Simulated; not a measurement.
The elements of this relaxed trial crystal are hidden behind letters.

```
lattice vectors (Å)
   5.3237    0.0000    0.0000
   0.0000    2.4206    3.1157
   0.0000   -2.4206    3.1157
fractional positions
X 0.0000 0.7041 0.7041
Z 0.5000 0.7850 0.7850
Q 0.0000 0.0599 0.0599
```

Method: DFT PBE, scalar-relativistic, plane waves, PAW. Cutoff 420 eV, Γ-centred 6×8×8 mesh (3-atom cell), Gaussian smearing of 0.02 eV, no spin polarisation.

| Property | Result |
| --- | --- |
| Space group | Amm2 (No. 38) |
| Conventional cell | a = 5.324 Å, b = 4.841 Å, c = 6.231 Å |
| Volume per atom | 26.77 Å³ |
| Density | 3.58 g/cm³ |
| Formation energy | −1.481 eV/atom |
| Gap on the 6×8×8 mesh of the 3-atom cell | 1.50 eV |

Energies are uncorrected and count from the elements' standard states at the same level.

Task: X is a p-block element of period 5, Z is a p-block element of period 3 and Q is a p-block element of period 2. Which elements are they?

Result: X = Sn, Z = Cl, Q = F, so the formula is SnClF. Density times volume gives a mean mass of 3.58 × 26.77/1.6605 = 57.7 u per atom, and this set has 57.7 u. Sn is surrounded by 1 F at 2.22 Å, 2 F at 2.58 Å and 2 Cl at 2.71 Å; Cl is surrounded by 2 Sn at 2.71 Å and 2 F at 3.17 Å; F is surrounded by 1 Sn at 2.22 Å, 2 Sn at 2.58 Å and 2 Cl at 3.17 Å. Other sets within the hints have nearly the same mass, so mass alone doesn't settle it; this one was computed.

Kohn–Sham gaps at this level usually fall short of measured ones. A structure relaxed within its symmetry needn't be a true minimum. Another cell of SnClF relaxed alike, in Pnma (a cell as deposited in COD), lies 192 meV/atom lower, so this cell isn't the stable form at this level.

Wall time of the runs, where recorded: PBE single point (3 atoms), 4.5 s; PBE cell relaxation (3 runs, 3 to 12 atoms), 79 s to 5.5 min each. They ran on one thread of Arm Neoverse V1. Launch command: `dft run input.yaml --threads 1 --pin off --max-ram 2560MiB --backend cpu --events-out ev --progress --plain --runs-dir out`. This isn't a like-for-like benchmark. The hosts were shared with other jobs. The program was a development build.
